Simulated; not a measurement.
Input, command and steps of a relaxation.

```yaml
crystal:
  lattice:
    - [3.3057012125, 0.0, 0.0]
    - [-1.6528506062, 2.8628212273, 0.0]
    - [0.0, 0.0, 5.2091]
  atoms:
    - { symbol: Mg, position: [0.33333333, 0.66666667, 0.49674] }
    - { symbol: Zn, position: [0.66666667, 0.33333333, 0.003184] }
    - { symbol: O, position: [0.33333333, 0.66666667, 0.882732] }
    - { symbol: O, position: [0.66666667, 0.33333333, 0.389344] }
basis:
  ecutwfc: 420
kpoints:
  mp_grid: { grid: [9, 9, 6] }
hamiltonian:
  xc: pbe
scf:
  occupations: { method: gaussian, width: 0.02 }
output:
  forces: true
  stress: true
  eigenvalues: true
relax:
  adjacent_minimum: "off"
  f_tol: 0.01
  max_steps: 40
```

```bash
dft run input.yaml --threads 1 --pin off --max-ram 2560MiB --backend cpu --events-out ev --progress --plain --runs-dir out
```

Level of theory: DFT PBE, scalar-relativistic, plane waves, PAW.

Of 3 frames 3 are shown, positions in Å and forces in eV/Å; the SCF threshold varies from step to step.

```xyz
4
Lattice="3.3057 0.0000 0.0000 -1.6529 2.8628 0.0000 0.0000 0.0000 5.2091" Properties=species:S:1:pos:R:3:forces:R:3 pbc="T T T" step=1 free_energy_over_end_meV_per_atom=0.01
Mg    0.0000    1.9085    2.5876    0.0000    0.0000   -0.0040
Zn    1.6529    0.9543    0.0166    0.0000    0.0000    0.0326
O     0.0000    1.9085    4.5982    0.0000    0.0000   -0.0075
O     1.6529    0.9543    2.0281    0.0000    0.0000   -0.0210
4
Lattice="3.3057 0.0000 0.0000 -1.6529 2.8628 0.0000 0.0000 0.0000 5.2091" Properties=species:S:1:pos:R:3:forces:R:3 pbc="T T T" step=2 free_energy_over_end_meV_per_atom=0.01
Mg    0.0000    1.9085    2.5872    0.0000    0.0000    0.0015
Zn    1.6529    0.9543    0.0174    0.0000    0.0000    0.0214
O     0.0000    1.9085    4.5981    0.0000    0.0000   -0.0065
O     1.6529    0.9543    2.0278    0.0000    0.0000   -0.0164
4
Lattice="3.3057 0.0000 0.0000 -1.6529 2.8628 0.0000 0.0000 0.0000 5.2091" Properties=species:S:1:pos:R:3:forces:R:3 pbc="T T T" step=3 free_energy_over_end_meV_per_atom=0.00
Mg    0.0000    1.9085    2.5869    0.0000    0.0000    0.0082
Zn    1.6529    0.9543    0.0189    0.0000    0.0000    0.0009
O     0.0000    1.9085    4.5978    0.0000    0.0000   -0.0057
O     1.6529    0.9543    2.0269    0.0000    0.0000   -0.0034
```

It took 13 s on 1 thread of Arm Neoverse V2, with other jobs on the host, peak memory 0.37 GiB.